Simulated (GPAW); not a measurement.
Runs of GPAW 26.7.0 on SnO. It takes space group P4/nmm (No. 129, tetragonal). Conventional cell: a = 3.814 Å, b = 3.814 Å, c = 4.887 Å, α = 90.00°, β = 90.00°, γ = 90.00°. Sn (site symmetry 4mm) has 4 O at 2.23 Å as nearest neighbours. O (site symmetry -4m2) has 4 Sn at 2.23 Å as nearest neighbours. The cell is a database's computed one.

```tsv
task	level	potentials or basis	cell	cutoff (eV)	optimizer	fmax	max steps	target pressure	band path	grid spacing	gap on the mesh (eV)	pressure (GPa)	largest force (eV/Å)
relaxation of cell and atoms	RPBE	the program's PAW data sets (release 1.2.1) made for this functional, pw	relaxed to 1 GPa	800	LBFGS	0.01 eV/Å	60	1 GPa	-	-	(b)	1.0	-
band structure	GLLB-SC	the program's PAW data sets (release 1.2.1) made for this functional, pw	as given	800	-	-	-	-	GXMGZRAZ,XR,MA	-	0.56	-	-
band structure	PBE	GPAW PAW data sets (gpaw-data 1.2.1), lcao:dzp	as given	-	-	-	-	-	GXMGZRAZ,XR,MA	0.2 Å	(a)	-	0.79
relaxation of cell and atoms	PBEsol+D4	PAW data sets generated in the run's folder for this functional, pw	relaxed	800	FIRE	0.02 eV/Å	100	-	-	-	none	0.0	0.02
```

Alike in all rows: no spin polarisation; k mesh 4 × 4 × 4; smearing fermi-dirac 0.05 eV; the mesh is coarse, so values aren't converged.

Q: Fill in the values left out.

A: (a) 0.12; (b) 0.59.

Caveats: some runs use coarse meshes; spin-orbit coupling is left out, which moves the levels of the heavy elements (some runs); the real-space grid changes only in steps as the cell moves (some runs); the GLLB-SC gap is the Kohn-Sham gap of the path plus the derivative discontinuity (some runs); a model potential gives levels but no total energy (some runs); the real-space grid adds noise to forces (some runs); the basis of atomic orbitals isn't converged, which shifts pressures, moduli and gaps (some runs); pairwise dispersion overbinds metals, which lowers pressure and volume (some runs).

A k mesh can miss the band edges, and the runs leave out spin-orbit coupling on Sn.

A gap of «none» marks a metal or a gap under the smearing width.

Wall-clock times with 4 atoms in the input: PBE band structure, 53 s; GLLB-SC band structure, 2 min; RPBE cell relaxation, 10 min; PBEsol+D4 cell relaxation, 11 min. They ran on one thread of Arm Neoverse V2. The times give a sense of scale, and aren't a controlled comparison. The hosts were shared, so the times are rough.
